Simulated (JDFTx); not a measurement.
YSi2:

```xyz
3
Lattice="3.8500 0.0000 0.0000 -1.9250 3.3342 0.0000 0.0000 0.0000 4.1400" Properties=species:S:1:pos:R:3 pbc="T T T"
Y     0.0000    0.0000    0.0000
Si    1.9250    1.1114    2.0700
Si    0.0000    2.2228    2.0700
```

```yaml
Program: JDFTx 1.7.0 (patched build)
Task: single point
Functional: PBE
Potentials_or_basis: PseudoDojo-SR-PBE-0.5-standard
Cutoff: 980 eV
Density_cutoff: 7837 eV
k_mesh: 8 × 8 × 7
Occupations: fermi-dirac, width 0.05 eV
Spin: no spin polarisation
```

On this cell: pressure 10.6 GPa; largest force under 0.003 eV/Å; band gap on the k mesh none (metal or under the smearing width).

The same run follows on a disturbed copy (atoms moved at random, drawn with an rms of 0.05 Å):

```
Y Si
1.0
     3.85000    0.00000    0.00000
    -1.92500    3.33420    0.00000
     0.00000    0.00000    4.14000
Y Si
1 2
Direct
  0.99892 0.00083 0.00705
  0.66797 0.32804 0.49821
  0.33790 0.65846 0.49908
```

Question: What does the disturbed cell give?

Answer: The energy (extrapolated to zero smearing) moves by +4.4 meV/atom; pressure 10.7 GPa; largest force 0.473 eV/Å; band gap on the k mesh none (metal or under the smearing width).

Forces on the atoms (eV/Å):
```
Y    0.132 -0.112 -0.347
Si   0.245 -0.112  0.171
Si  -0.377  0.224  0.176
```

Stress tensor (GPa, compression positive):
```
16.30 -0.90 -0.08
-0.90 15.36  0.07
-0.08  0.07  0.50
```

Caveats: the empty levels aren't tightly converged.

Of two timed runs behind this (PBE single point; inputs of 3 atoms), the shorter took 94 s of wall time and the longer 8.3 min, on one thread of Intel Xeon Platinum 8488C (Sapphire Rapids). Launch command: `jdftx -c 1 -i YSi2.in -o YSi2.out`. The hosts were shared with other jobs.
